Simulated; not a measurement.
# Straining TiZn

All numbers below come from DFT PBE, scalar-relativistic, plane waves, PAW. Run with 420 eV cutoff, 14×14×14 k-mesh, Gaussian smearing of 0.10 eV, no spin polarisation.

Starting point, cell and atoms relaxed:

```
Ti Zn
1.0
     3.14539    0.00000    0.00000
     0.00000    3.14539    0.00000
     0.00000    0.00000    3.14539
Ti Zn
1 1
Direct
  0.50000 0.50000 0.50000
  0.00000 0.00000 0.00000
```

Deformation: biaxial strain in the a-b plane, with the length and tilt of c and the atoms relaxed, all within the symmetry that the strain leaves. Energies are extrapolated to zero smearing. Stress is positive in compression, on the Cartesian axes of the cell above.

Strains computed: -3.0, -1.5, +1.5, +3.0, +4.5 %.

(1) At which strain does the energy stand 17.8 meV/atom over the relaxed crystal with σxx = -3.68, σyy = -3.68, σzz = -0.02 GPa?

## Answers

(1) +4.5 %.

Wall time of the runs with 2 atoms in the input, where recorded: PBE single point, 3.5 s; PBE cell relaxation (5 runs), 85 s to 1.7 min each. They ran on one thread (processor not recorded). The times give a sense of scale, and aren't a controlled comparison. The program was a development build.
